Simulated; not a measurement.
Runs of the program on CrN. It takes space group P-6m2 (No. 187, hexagonal). Conventional cell: a = 2.672 Å, b = 2.672 Å, c = 2.579 Å, α = 90.00°, β = 90.00°, γ = 120.00°. Cr (site symmetry -6m2) has 6 N at 2.01 Å as nearest neighbours. Around N (site symmetry -6m2) lie 6 Cr at 2.01 Å. The cell comes from a database or a generator and needn't be the stable form of this composition.

```tsv
task	level	cell	points for each segment of the path	gap on the mesh (eV)	pressure (GPa)	moment (μB)
band structure	HSEsol	as given	4	none	-8.6	0.96
relaxation of cell and atoms	HSE03	relaxed	-	none	0.0	0.97
band structure	HSE03	as given	4	none	(a)	0.97
single point	PBEsol0	as given	-	none	(b)	0.12
```

Alike in all rows: potentials or basis built-in PAW; spin collinear, ferromagnetic start; k mesh 6 × 6 × 5; cutoff (eV) 420; smearing fermi-dirac 0.05 eV; the mesh is coarse, so values aren't converged.

Fill in the values left out.

(a) 0.7; (b) -22.4.

Caveats: all runs use coarse meshes; the magnetic or orbital state may not be the lowest; the PAW data sets come from PBE, with cores solved anew for the run's functional, which leaves a small shift of forces and pressure; a cell with one magnetic atom can't hold antiferromagnetic order, which such compounds often take (some runs); the thresholds are loose for stress (some runs); the plane-wave basis is chosen anew once the cell has moved, so the energies of steps on either side of that aren't comparable (some runs); so large a pressure means that the cell lies far from this level's equilibrium, or that cutoff or potentials fall short (some runs); the starting moments weren't kept (some runs).

A gap of «none» marks a metal or a gap under the smearing width.

Wall times with 2 atoms in the input: PBEsol0 single point, 43 s on 2 threads; HSE03 band structure, 2.1 min on one NVIDIA H100 GPU, with 2 threads; HSE03 cell relaxation, 3 min on one NVIDIA H100 GPU, with 2 threads; HSEsol band structure, 3.3 min on one NVIDIA H100 GPU, with 2 threads. They ran on 2 threads of AMD EPYC 7R13 (Zen 3) or Arm Neoverse V1, plus one NVIDIA H100 GPU for 3 of the runs. This isn't a like-for-like benchmark. The hosts were shared, so the times are rough. The program was a development build.
